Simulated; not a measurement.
Crystal: CaMn2P2.

```xyz
5
Lattice="3.7946 0.0000 0.0000 -1.8973 3.2862 0.0000 0.0000 0.0000 6.7817" Properties=species:S:1:pos:R:3 pbc="T T T"
Mn    1.8973    1.0954    2.5998
Mn    0.0000    2.1908    4.1820
Ca    0.0000    0.0000    0.0000
P     0.0000    2.1908    1.9124
P     1.8973    1.0954    4.8693
```

The cell is a database's computed one.

```yaml
Program: an electronic-structure code
Task: relaxation of cell and atoms
Functional: revPBE
Dispersion: D3(BJ)
Potentials_or_basis: built-in PAW
Cutoff: "420 eV (not typed: the program's choice for these potentials)"
k_mesh: 8 × 8 × 4
Occupations: fermi-dirac, width 0.05 eV
Spin: collinear spin, ferromagnetic start
Starting_moments: "[4.0, 4.0, 0.0, 0.0, 0.0] μB"
```

At the start: volume 16.91 Å³/atom.

Question: Where does the relaxation end?

Answer: It ends after 6 steps and the volume is 15.94 Å³/atom (-5.8 %); space group P-3m1 (No. 164, to 0.05 Å); moment 3.63 μB per cell.

The path:
```csv
step,energy change (eV),largest force (eV/Å),volume (Å³)
1,0.0000,0.0411,84.57
2,-0.0600,0.3574,79.58
3,-0.0821,0.0678,79.75
4,-0.0827,0.0110,79.71
5,-0.0828,0.0003,79.70
6,-0.0819,0.0003,79.70
```

Final structure:
```xyz
5
Lattice="3.7224 0.0000 0.0000 -1.8612 3.2237 0.0000 0.0000 0.0000 6.6417" Properties=species:S:1:pos:R:3 pbc="T T T"
Mn    1.8612    1.0746    2.5442
Mn    0.0000    2.1492    4.0975
Ca    0.0000    0.0000    0.0000
P     0.0000    2.1492    1.8496
P     1.8612    1.0746    4.7921
```

Caveat: the plane-wave basis is chosen anew once the cell has moved, so the energies of steps on either side of that aren't comparable; only a ferromagnetic start was run, and an antiferromagnetic order may lie lower in energy; pairwise dispersion overbinds metals, which lowers pressure and volume; the PAW data sets come from PBE, with cores solved anew for the run's functional, which leaves a small shift of forces and pressure.

The revPBE+D3(BJ) cell relaxation behind this (5 atoms in its input) took 1.9 min (wall time) on 2 threads of Intel Xeon at 2.5 GHz (Skylake/Cascade Lake), with a peak memory of 0.54 GiB. Command: `dft run input.yaml --threads 2 --pin off --max-ram 5632MiB --backend cpu --events-out ev --progress --plain --runs-dir out`. The host was shared with other jobs. The program was a development build.
